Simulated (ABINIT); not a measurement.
# BeTe (F-43m) in ABINIT: notebook, part 2 of 2

ABINIT 10.8.3 (patched build). The steps go on from the part before.

## Step 4: Band structure, LDA

run.abi reads:

```
# Datasets: ground state, then fixed potential
ndtset 2

# Pseudopotentials
pp_dirpath "./"
pseudos "Te.hgh, Be.hgh"

# Structure
acell 3*1.0
rprim
     0.0000000000     5.2345413652     5.2345413652
     5.2345413652     0.0000000000     5.2345413652
     5.2345413652     5.2345413652     0.0000000000
ntypat 2
znucl 52 4
natom 2
typat 1 2
xred
     0.7500000000     0.7500000000     0.7500000000
     0.0000000000     0.0000000000     0.0000000000

# Plane-wave basis
ecut 16.0

# Exchange and correlation
ixc 7

# Bands and occupations
occopt 3
tsmear 0.05 eV

# SCF cycle
nstep 100

# Output
iomode 3
prtwf 0
prteig 0
prtebands 0
enunit 1
prtden1 1

# Dataset 1
kptopt1 1
ngkpt1 8 8 8
nshiftk1 1
shiftk1 0.0 0.0 0.0
nband1 8
tolvrs1 1.0e-10

# Dataset 2: bands along G-X-W-K-G-L-U-W-L-K
iscf2 -2
getden2 1
nband2 12
nbdbuf2 2
tolwfr2 1.0e-12
kptopt2 -9
ndivsm2 6
prteig2 1
kptbounds2
     0.0000000000     0.0000000000     0.0000000000
     0.5000000000     0.0000000000     0.5000000000
     0.5000000000     0.2500000000     0.7500000000
     0.3750000000     0.3750000000     0.7500000000
     0.0000000000     0.0000000000     0.0000000000
     0.5000000000     0.5000000000     0.5000000000
     0.6250000000     0.2500000000     0.6250000000
     0.5000000000     0.2500000000     0.7500000000
     0.5000000000     0.5000000000     0.5000000000
     0.3750000000     0.3750000000     0.7500000000
```

Potentials or basis: HGH LDA.

Run with:

```bash
$ abinit run.abi > log 2>&1
```

run.abo:

```text
.Version 10.8.3 of ABINIT
 DATASET    1 : space group F-4 3 m (#216); Bravais cF (face-center cubic)
================================================================================
 Values of the parameters that define the memory need for DATASET  1.
     intxc =       0    ionmov =       0      iscf =       7    lmnmax =       6
     lnmax =       6     mgfft =      30  mpssoang =       3    mqgrid =    3001
     natom =       2  nloc_mem =       1    nspden =       1   nspinor =       1
    nsppol =       1      nsym =      24    n1xccc =       0    ntypat =       2
    occopt =       3   xclevel =       1
       mpw =         893          nfft =       27000          nkpt =          29
================================================================================
================================================================================

 DATASET    2 : space group F-4 3 m (#216); Bravais cF (face-center cubic)
================================================================================
 Values of the parameters that define the memory need for DATASET  2.
     intxc =       0    ionmov =       0      iscf =      -2    lmnmax =       6
     lnmax =       6     mgfft =      30  mpssoang =       3    mqgrid =    3001
     natom =       2  nloc_mem =       1    nspden =       1   nspinor =       1
    nsppol =       1      nsym =      24    n1xccc =       0    ntypat =       2
    occopt =       3   xclevel =       1
       mpw =         899          nfft =       27000          nkpt =         103
================================================================================
[... 1130 lines left out ...]
  -8.86966   -3.28120   -1.19710    0.18052    5.25668    8.22988    8.39653    9.49878
  11.55280   12.84623   14.69190   16.09903
 kpt# 100, nband= 12, wtk=  1.00000, kpt=  0.4125  0.4125  0.6750 (reduced coord)
  -8.79474   -3.12477   -1.59098    0.03069    5.07262    8.79641    8.90038    9.03525
  11.44370   12.69819   15.26945   16.33542
 kpt# 101, nband= 12, wtk=  1.00000, kpt=  0.4000  0.4000  0.7000 (reduced coord)
  -8.72560   -2.97157   -1.91323   -0.10565    4.90817    8.39028    9.40042    9.54706
  11.33786   12.62750   15.74009   16.69199
 kpt# 102, nband= 12, wtk=  1.00000, kpt=  0.3875  0.3875  0.7250 (reduced coord)
  -8.67042   -2.86840   -2.10448   -0.22339    4.76922    7.86968    9.85041   10.15373
  11.27394   12.67322   15.93271   17.21684
 kpt# 103, nband= 12, wtk=  1.00000, kpt=  0.3750  0.3750  0.7500 (reduced coord)
  -8.63824   -2.87656   -2.09280   -0.31873    4.65844    7.37745   10.19306   10.56252
  11.40873   12.88441   15.92403   17.59349

== END DATASET(S) ==============================================================
================================================================================

 -outvars: echo values of variables after computation  --------
            acell      1.0000000000E+00  1.0000000000E+00  1.0000000000E+00 Bohr
           etotal1    -9.4153854021E+00
            fcart1    -0.0000000000E+00 -0.0000000000E+00 -0.0000000000E+00
                      -0.0000000000E+00 -0.0000000000E+00 -0.0000000000E+00
            rprim      0.0000000000E+00  5.2345413652E+00  5.2345413652E+00
                       5.2345413652E+00  0.0000000000E+00  5.2345413652E+00
                       5.2345413652E+00  5.2345413652E+00  0.0000000000E+00
           strten1     1.1831939607E-05  1.1831939607E-05  1.1831939607E-05
                       0.0000000000E+00  0.0000000000E+00  0.0000000000E+00
           xangst      4.1549999972E+00  4.1549999972E+00  4.1549999972E+00
                       0.0000000000E+00  0.0000000000E+00  0.0000000000E+00
             xred      7.5000000000E-01  7.5000000000E-01  7.5000000000E-01
                       0.0000000000E+00  0.0000000000E+00  0.0000000000E+00
 Calculation completed.
```

What came out:

```
Free energy                                           : -256.2057 eV
Band gap on the k mesh                                : 1.80 eV, indirect (least direct gap 3.62 eV)
Valence electrons inside the program's atomic spheres : Te 2.28; Be 1.06
```

Levels at the corners of the path, in eV from the valence-band top:
```csv
point,band 1,band 2,band 3,band 4,band 5,band 6,band 7,band 8
Γ,-12.63,0.00,0.00,0.00,3.62,3.62,3.62,4.14
X,-10.65,-5.30,-2.79,-2.79,1.80,2.63,10.07,10.07
W,-10.61,-4.70,-3.93,-3.42,5.28,5.54,5.74,6.51
K,-10.67,-4.91,-4.13,-2.35,2.62,5.34,8.16,8.53
Γ,-12.63,0.00,0.00,0.00,3.62,3.62,3.62,4.14
L,-11.18,-5.80,-1.19,-1.19,3.25,4.60,4.60,7.94
U,-10.67,-4.91,-4.13,-2.35,2.62,5.34,8.16,8.53
W,-10.61,-4.70,-3.93,-3.42,5.28,5.54,5.74,6.51
L,-11.18,-5.80,-1.19,-1.19,3.25,4.60,4.60,7.94
K,-10.67,-4.91,-4.13,-2.35,2.62,5.34,8.16,8.53
```

Caveat: the cutoff is too short for stress, so the log's stress isn't used; spin-orbit coupling is left out, which moves the levels of the heavy elements; HGH potentials are hard and often keep d shells in the core, so these values are rough. A hybrid or GW would open this gap; LDA tends to underestimate it.

## Step 5: Equation of state, BLYP+D3

run.abi reads:

```
# Datasets: one volume each
ndtset 7
getwfk -1
scalecart1 3*0.9795861087
scalecart2 3*0.9864848297
scalecart3 3*0.9932883884
scalecart4 3*1.0000000000
scalecart5 3*1.0066227096
scalecart6 3*1.0131594038
scalecart7 3*1.0196128224

# Pseudopotentials
pp_dirpath "./"
pseudos "Te.GGA_PBE-JTH.xml, Be.GGA_PBE-JTH.xml"

# Structure
acell 7.4027593915 7.4027593915 7.4027593915
rprim
     0.0000000000     0.7071067812     0.7071067812
     0.7071067812     0.0000000000     0.7071067812
     0.7071067812     0.7071067812     0.0000000000
ntypat 2
znucl 52 4
natom 2
typat 1 2
xred
     0.7500000000     0.7500000000     0.7500000000
     0.0000000000     0.0000000000     0.0000000000

# Plane-wave basis
ecut 15.0
pawecutdg 30.0

# k points
kptopt 1
ngkpt 8 8 8
nshiftk 1
shiftk 0.0 0.0 0.0

# Exchange and correlation
ixc -106131
vdw_xc 6

# Bands and occupations
nband 9
occopt 3
tsmear 0.00183747

# SCF cycle
nstep 100
tolvrs 1.0e-9

# Output
iomode 3
prtwf 1
prtden 0
prteig 0
prtebands 0
enunit 2
```

Potentials or basis: JTH PAW PBE v2.0.

Run with:

```bash
$ abinit run.abi > log 2>&1
```

Results (log left out):

```
Equilibrium volume : 22.90 Å³/atom (rough: see the caveat)
Bulk modulus       : 50 GPa (rough)
```

Energy against volume, from the lowest point:
```csv
volume (Å³/atom),energy (meV/atom)
19.979,73.29
20.404,51.40
20.829,33.45
21.254,20.20
21.679,10.14
22.104,3.75
22.529,0.00
```

Caveat: the cutoff is too short for stress, so the log's stress isn't used; pressures at fixed basis lie under the slope of the energies; the minimum lies near or beyond the end of the volumes run; the PAW data sets were made with another functional, which shifts forces and pressure a little. The run has no spin-orbit coupling, so splittings on Te are missing.

## Step 6: Equation of state, BLYP+D3(BJ)

Edit run.abi of step 5 so:

```diff
@@ -16,7 +16,7 @@
 # Structure
-acell 7.4027593915 7.4027593915 7.4027593915
+acell 3*1.0 Angstrom
 rprim
-     0.0000000000     0.7071067812     0.7071067812
-     0.7071067812     0.0000000000     0.7071067812
-     0.7071067812     0.7071067812     0.0000000000
+     0.0000000000     2.7700000000     2.7700000000
+     2.7700000000     0.0000000000     2.7700000000
+     2.7700000000     2.7700000000     0.0000000000
 ntypat 2
@@ -41,3 +41,3 @@
 ixc -106131
-vdw_xc 6
+vdw_xc 7
 
@@ -46,3 +46,3 @@
 occopt 3
-tsmear 0.00183747
+tsmear 0.05 eV
```

Potentials or basis: JTH PAW PBE v2.0.

Run with:

```bash
$ abinit run.abi > log 2>&1
```

It converged, with:

```yaml
Equilibrium_volume: 21.55 Å³/atom
Bulk_modulus: 63 GPa
Pressure_derivative_of_the_bulk_modulus: "4.6 (rough: it moves with the points fitted)"
```

Energy against volume, from the lowest point:
| volume (Å³/atom) | energy (meV/atom) |
| --- | --- |
| 19.979 | 25.63 |
| 20.404 | 13.25 |
| 20.829 | 4.73 |
| 21.254 | 0.83 |
| 21.679 | 0.00 |
| 22.104 | 2.74 |
| 22.529 | 7.98 |

Caveat: the cutoff is too short for stress, so the log's stress isn't used; pressures at fixed basis lie under the slope of the energies; the PAW data sets were made with another functional, which shifts forces and pressure a little.
